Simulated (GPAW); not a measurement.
# NiI2 (R-3m) in GPAW: a series of runs

The runs below take NiI2 through single point, with PBEsol, LDA.

Everything below comes from runs of GPAW 26.7.0. Logs are shortened: lines on timing, memory, paths and dates and some standing lists are left out, and cuts for length are marked. The log counts tension as positive stress, the text compression.

## (1) Starting point

It takes space group R-3m (No. 166, trigonal). The conventional cell has a = 3.892 Å, b = 3.892 Å, c = 19.634 Å, α = 90.00°, β = 90.00°, γ = 120.00°. I (site symmetry 3m) is surrounded by 3 Ni at 2.78 Å. Around Ni (site symmetry -3m) lie 6 I at 2.78 Å.

## (2) Single point, PBEsol, collinear spin, ferromagnetic start

run.py reads:

```python
from ase import Atoms
from ase.dft.bandgap import bandgap
from ase.io import write
from ase.units import GPa
from gpaw import GPAW, PW, setup_paths

setup_paths.insert(0, '.')

atoms = Atoms(['I', 'I', 'Ni'],
              cell=[[1.946, 1.1235236238, 6.5446666667],
                    [-1.946, 1.1235236238, 6.5446666667],
                    [0.0, -2.2470472477, 6.5446666667]],
              scaled_positions=[[0.75, 0.75, 0.75],
                                [0.25, 0.25, 0.25],
                                [0.0, 0.0, 0.0]],
              pbc=True)
atoms.set_initial_magnetic_moments([0.0, 0.0, 2.0])

calc = GPAW(mode=PW(450),
            xc='PBEsol',
            kpts={'size': (7, 7, 7), 'gamma': True},
            occupations={'name': 'fermi-dirac', 'width': 0.05},
            nbands=28,
            maxiter=120,
            txt='gpaw.txt')
atoms.calc = calc
energy = atoms.get_potential_energy()
forces = atoms.get_forces()
stress = atoms.get_stress()
calc.write('gs.gpw')
write('result.traj', atoms)
print(f'Energy: {energy:.6f} eV')
print('Forces (eV/A):')
print(forces.round(4))
print('Stress (GPa):', (stress / GPa).round(3))
print('Moments:', calc.get_magnetic_moments().round(3))
print('Fermi level:', round(calc.get_fermi_level(), 4), 'eV')
print(f'Gap: {bandgap(calc)[0]:.4f} eV, direct: {bandgap(calc, direct=True)[0]:.4f} eV')
```

Potentials or basis: PAW data sets generated in the run's folder for this functional, pw.

Run with:

```sh
$ gpaw-setup -f PBEsol I Ni
$ OMP_NUM_THREADS=1 python run.py
```

gpaw.txt:

```text
__  _  _
 | _ |_)|_||  |
 |__||  | ||/\| - 26.7.0

Input parameters:
  mode=PW(ecut=450.00000000000006),
  kpts=MonkhorstPack(size=(7, 7, 7), gamma=True),
  maxiter=120,
  nbands=28,
  occupations=Occupations(name='fermi-dirac', width=0.05),
  xc=XC(name='PBEsol')

Diagonalizing LCAO Hamiltonian
Converting LCAO to pw mode

       I

       I

       Ni

Atoms  # Å, Bohr magnetons
|   | symbol |        x |         y |         z |    initial magnetic moments |
|---|--------|----------|-----------|-----------|-----------------------------|
| 0 |      I | 0.000000 | -0.000000 | 14.725500 | ( 0.0000,  0.0000,  0.0000) |
| 1 |      I | 0.000000 | -0.000000 |  4.908500 | ( 0.0000,  0.0000,  0.0000) |
| 2 |     Ni | 0.000000 |  0.000000 |  0.000000 | ( 0.0000,  0.0000,  2.0000) |

Unit cell  # Å
| periodic |         x |         y |        z |  lengths |    angles |
|----------|-----------|-----------|----------|----------|-----------|
|      yes |  1.946000 |  1.123524 | 6.544667 | 6.919674 | 32.666915 |
|      yes | -1.946000 |  1.123524 | 6.544667 | 6.919674 | 32.666915 |
|      yes |  0.000000 | -2.247047 | 6.544667 | 6.919674 | 32.666915 |

Number of symmetries: 12
Symmetry operations  # r_c * U_cc + t_c -> r_c
|    | kind |            matrix            |
|----|------|------------------------------|
|  0 |  E   |  1, 0, 0,  0, 1, 0,  0, 0, 1 |
|  1 |  σ   |  1, 0, 0,  0, 0, 1,  0, 1, 0 |
|  2 |  σ   |  0, 1, 0,  1, 0, 0,  0, 0, 1 |
|  3 |  C3  |  0, 1, 0,  0, 0, 1,  1, 0, 0 |
|  4 |  C3  |  0, 0, 1,  1, 0, 0,  0, 1, 0 |
|  5 |  σ   |  0, 0, 1,  0, 1, 0,  1, 0, 0 |
|  6 |  C2  |  0, 0,-1,  0,-1, 0, -1, 0, 0 |
|  7 |  S6  |  0, 0,-1, -1, 0, 0,  0,-1, 0 |
|  8 |  S6  |  0,-1, 0,  0, 0,-1, -1, 0, 0 |
|  9 |  C2  |  0,-1, 0, -1, 0, 0,  0, 0,-1 |
| 10 |  C2  | -1, 0, 0,  0, 0,-1,  0,-1, 0 |
| 11 |  i   | -1, 0, 0,  0,-1, 0,  0, 0,-1 |

BZ-sampling:
  Number of BZ points: 343
  Number of IBZ points: 44

  Monkhorst-Pack size: [7, 7, 7]
  Monkhorst-Pack shift: [0, 0, 0]

K-points  # in reciprocal-cell coordinates
|     |                                coordinates |     weight |
|-----|--------------------------------------------|------------|
|   0 | (  0.00000000,   0.00000000,   0.00000000) | 0.00291545 |
|   1 | (  0.14285714,   0.00000000,  -0.14285714) | 0.01749271 |
|   2 | (  0.14285714,   0.00000000,   0.00000000) | 0.01749271 |
|   3 | (  0.14285714,   0.14285714,  -0.14285714) | 0.01749271 |
|   4 | (  0.14285714,   0.14285714,   0.00000000) | 0.01749271 |
|   5 | (  0.14285714,   0.14285714,   0.14285714) | 0.00583090 |
|   6 | (  0.28571429,  -0.14285714,  -0.14285714) | 0.01749271 |
|   7 | (  0.28571429,   0.00000000,  -0.28571429) | 0.01749271 |
|   8 | (  0.28571429,   0.00000000,  -0.14285714) | 0.03498542 |
|   9 | (  0.28571429,   0.00000000,   0.00000000) | 0.01749271 |
| ... |                                            |            |
|  43 | (  0.42857143,   0.42857143,   0.42857143) | 0.00583090 |

Plane wave coefficients: 1869
Cutoff: 450.00000000000006 eV

Spin-components: 2 (collinear spins)
Bands:           28
Projectors:      16
Spin-degeneracy: 1
Datatype:        complex128

Parallelization:
  kpt:    1
  domain: 1
  band:   1

Density:
  Valence electrons: 30.0
  Components: 2
  Grid points: [35 35 35]
  Charge: 0.0  # |e|

Potential:
  Grid points: [35 35 35]

species:
  I:
    name:    Iodine
    Z:       53.0
    valence: 7
    core:    46
    charge:  0.0  # [|e|]
    compensation charges:
      type: gauss
      rc: 0.37  # [Å]
      lmax: 2
    cutoffs:
      filter: 2.06  # [Å]
      core: 2.90  # [Å]
    projectors
    | kind |    occ | energy [eV] | rcut [Å] |
    |------|--------|-------------|----------|
    |   5s |  2.000 |     -17.423 |    1.164 |
    |   5p |  5.000 |      -7.100 |    1.164 |
    |    s |        |       9.788 |    1.164 |
    |    p |        |      20.112 |    1.164 |
    |    d |        |       0.000 |    1.164 |

    Using partial waves for I as LCAO basis

  Ni:
    name:    Nickel
    Z:       28.0
    valence: 16
    core:    12
    charge:  0.0  # [|e|]
    compensation charges:
      type: gauss
      rc: 0.36  # [Å]
      lmax: 2
    cutoffs:
      filter: 2.14  # [Å]
      core: 1.98  # [Å]
    projectors
    | kind |    occ | energy [eV] | rcut [Å] |
    |------|--------|-------------|----------|
    |   4s |  2.000 |      -5.661 |    1.164 |
    |   3p |  6.000 |     -71.261 |    1.207 |
    |   4p |  0.000 |      -1.193 |    1.207 |
    |   3d |  8.000 |      -8.901 |    1.138 |
    |    s |        |      21.550 |    1.164 |
    |    d |        |      18.310 |    1.138 |

    Using partial waves for Ni as LCAO basis

Reference energy: -428252.589397  # eV

eigensolver:
  PPCG
  Converge bands: occupied
  niter=2

density mixing:
  MSR1-Mixer
  Pratt-step length: 0.05
  Maximum mixing coefficient: 0.75
  Old densities: 10
  SVD Regularization: 0.005
  Good broyden scale: 1.0
  Trust region scale: 1.0
  Backstep threshold: 4.0
  History deletion threshold: 6.0
  Fourier metric: weight=20.0, sigma=0.015

occupation numbers:
  Fermi-Dirac:
    width: 0.0500  # eV

poisson solver:
  ecut: 3600.0000000000005  # eV

xc functional:
  name: PBEsol with 2 nearest neighbor stencil

convergence criteria:
- Maximum [total energy] change in last 3 cyles: 0.0005 eV / valence electron
- Maximum integral of absolute [dens]ity change: 0.0001 electrons / valence electron
- Maximum integral of absolute [eigenst]ate change: 4e-08 eV^2 / valence electron
maximum number of iterations: 120

SCF iterations
|iter     | |      energy | eigst |  dens |  magmom |
|---------|-|-------------|-------|-------|---------|
|iter:   1| |  -12.673315 | -0.22 |       |  +2.0007|
|iter:   2| |  -11.485929 | -1.92 | -0.83 |  +1.9335|
|iter:   3| |  -11.260773 | -2.21 | -1.00 |  +1.8506|
|iter:   4| |  -11.329464 | -3.15 | -1.32 |  +1.8458|
|iter:   5| |  -11.425084 | -3.20 | -1.34 |  +1.8141|
|iter:   6| |  -11.466557 | -3.16 | -1.68 |  +1.8327|
|iter:   7| |  -11.468707 | -4.57 | -2.34 |  +1.8719|
|iter:   8| |  -11.468977c| -5.08 | -2.59 |  +1.8929|
|iter:   9| |  -11.469251c| -5.46 | -2.88 |  +1.9113|
|iter:  10| |  -11.469335c| -5.96 | -3.33 |  +1.9225|
|iter:  11| |  -11.469325c| -7.58c| -3.89 |  +1.9207|
|iter:  12| |  -11.469325c| -8.26c| -4.31c|  +1.9200|

Converged in 12 steps
Energy contributions relative to reference atoms: (reference = -428252.589397)

Energy contributions:
  Kinetic:          12.258242
  Coulomb:          -9.453638
  Zero:              0.088019
  External:          0.000000
  Xc:              -14.357500
  Entropy:          -0.008896
  Spinorbit:         0.000000
  ----------------------------
  Free energy:     -11.473773
  Extrapolated:    -11.469325

dipole moment: (0.000000, 0.000000, -39.440691)  # |e|*Ang

Total magnetic moment: (0.000000, 0.000000, 1.920018)

Local magnetic moments
|        x |        y |        z |
|----------|----------|----------|
| 0.000000 | 0.000000 | 0.189244 |  # I    0
| 0.000000 | 0.000000 | 0.189244 |  # I    1
| 0.000000 | 0.000000 | 1.249407 |  # Ni   2

Fermi level: 4.788
Eigenvalues  # (at kpt = [0.000, 0.000, 0.000])
| band index |      eig [eV] | occ [0-1] |      eig [eV] | occ [0-1] |
|------------|---------------|-----------|---------------|-----------|
|          0 |       -59.489 |     1.000 |       -57.941 |     1.000 |
|        ... |               |           |               |           |
|          7 |         1.358 |     1.000 |         2.490 |     1.000 |
|          8 |         2.675 |     1.000 |         3.576 |     1.000 |
|          9 |         2.675 |     1.000 |         3.577 |     1.000 |
|         10 |         2.821 |     1.000 |         3.581 |     1.000 |
|         11 |         3.878 |     1.000 |         4.106 |     1.000 |
|         12 |         4.057 |     1.000 |         4.284 |     1.000 |
[... 8 lines left out ...]
|         21 |        13.300 |     0.000 |        13.512 |     0.000 |
|         22 |        13.300 |     0.000 |        13.512 |     0.000 |
|        ... |               |           |               |           |
|         27 |        16.524 |     0.000 |        16.743 |     0.000 |

No gap
No difference between direct/indirect transitions

Forces  # eV/Ang
|        x |        y |        z |
|----------|----------|----------|
| -0.00000 |  0.00000 | -0.99020 |  # I    0
|  0.00000 | -0.00000 |  0.99020 |  # I    1
|  0.00000 | -0.00000 | -0.00000 |  # Ni   2

Stress tensor  # eV/Ang^3
|        x |        y |        z |
|----------|----------|----------|
| 0.015518 | 0.000000 | 0.000000 |
| 0.000000 | 0.015518 | 0.000000 |
| 0.000000 | 0.000000 | 0.030999 |

# Writing to gs.gpw (mode='')
```

It took 2.3 min on 1 thread of Intel Xeon 6975P-C (Granite Rapids), shared host; peak memory 0.31 GiB.

What came out:

| Item | Value |
| --- | --- |
| Free energy | -11.4738 eV |
| Pressure | -3.3 GPa |
| Largest force | 0.990 eV/Å |
| Band gap on the k mesh | none (metal or under the smearing width) |
| Net moment | 1.92 μB per cell |
| Site moments | I +0.19; Ni +1.25 μB |

Forces on the atoms (eV/Å):
```
I    0.000  0.000 -0.990
I    0.000  0.000  0.990
Ni   0.000  0.000  0.000
```

Stress tensor (GPa, compression positive):
```
-2.49  0.00  0.00
 0.00 -2.49  0.00
 0.00  0.00 -4.97
```

Levels at points of the mesh, in eV from the Fermi level:
Spin up:
| k point | band 12 | band 13 | band 14 | band 15 | band 16 | band 17 | band 18 | band 19 | band 20 | band 21 |
| --- | --- | --- | --- | --- | --- | --- | --- | --- | --- | --- |
| (0.00, 0.00, 0.00) | -0.91 | -0.73 | -0.73 | -0.10 | -0.10 | 3.27 | 4.32 | 6.27 | 6.27 | 8.08 |
Spin down:
| k point | band 10 | band 11 | band 12 | band 13 | band 14 | band 15 | band 16 | band 17 | band 18 | band 19 |
| --- | --- | --- | --- | --- | --- | --- | --- | --- | --- | --- |
| (0.00, 0.00, 0.00) | -1.21 | -1.21 | -0.68 | -0.50 | -0.50 | 0.84 | 0.84 | 3.47 | 4.43 | 6.41 |

Caveat: the cutoff is short for stress and forces, so pressures can be off by a GPa or more; the stock nickel data set gives pressures a few GPa off other programs; semilocal functionals often make such compounds metallic where correlation or magnetic order opens a gap, which also shifts bond lengths; the program warned that so skewed a cell can give wrong results.

## (3) Single point, LDA, collinear spin, ferromagnetic start

run.py, as its differences from that of step 2:

```diff
@@ -4,5 +4,3 @@
 from ase.units import GPa
-from gpaw import GPAW, PW, setup_paths
-
-setup_paths.insert(0, '.')
+from gpaw import GPAW, PW
 
@@ -19,3 +17,3 @@
 calc = GPAW(mode=PW(450),
-            xc='PBEsol',
+            xc='LDA',
             kpts={'size': (7, 7, 7), 'gamma': True},
```

Potentials or basis: the program's PAW data sets (release 1.2.1) made for this functional, pw.

Run with:

```sh
$ OMP_NUM_THREADS=1 python run.py
```

Run time: 3.8 min. Hardware: 1 thread of Arm Neoverse V2, shared host; peak memory 0.29 GiB.

Results (log left out):

```
Free energy            : -12.2950 eV
Pressure               : -5.5 GPa
Largest force          : 1.140 eV/Å
Band gap on the k mesh : none (metal or under the smearing width)
Net moment             : 1.74 μB per cell
Site moments           : I +0.17; Ni +1.13 μB
```

Forces in eV/Å, atoms in the order of the input:
```
I    0.000  0.000 -1.140
I    0.000  0.000  1.140
Ni   0.000  0.000  0.000
```

Stress tensor (GPa, compression positive):
```
-4.71  0.00  0.00
 0.00 -4.71  0.00
 0.00  0.00 -7.20
```

Levels at points of the mesh, in eV from the Fermi level:
Spin up:
```csv
k point,band 12,band 13,band 14,band 15,band 16,band 17,band 18,band 19,band 20,band 21
"(0.00, 0.00, 0.00)",-0.89,-0.72,-0.72,0.01,0.01,3.20,4.33,6.32,6.32,8.16
```
Spin down:
```csv
k point,band 11,band 12,band 13,band 14,band 15,band 16,band 17,band 18
"(0.00, 0.00, 0.00)",-1.04,-0.71,-0.54,-0.54,0.75,0.75,3.37,4.45
```

Caveat: the cutoff is short for stress and forces, so pressures can be off by a GPa or more; the stock nickel data set gives pressures a few GPa off other programs; semilocal functionals often make such compounds metallic where correlation or magnetic order opens a gap, which also shifts bond lengths; the program warned that so skewed a cell can give wrong results.
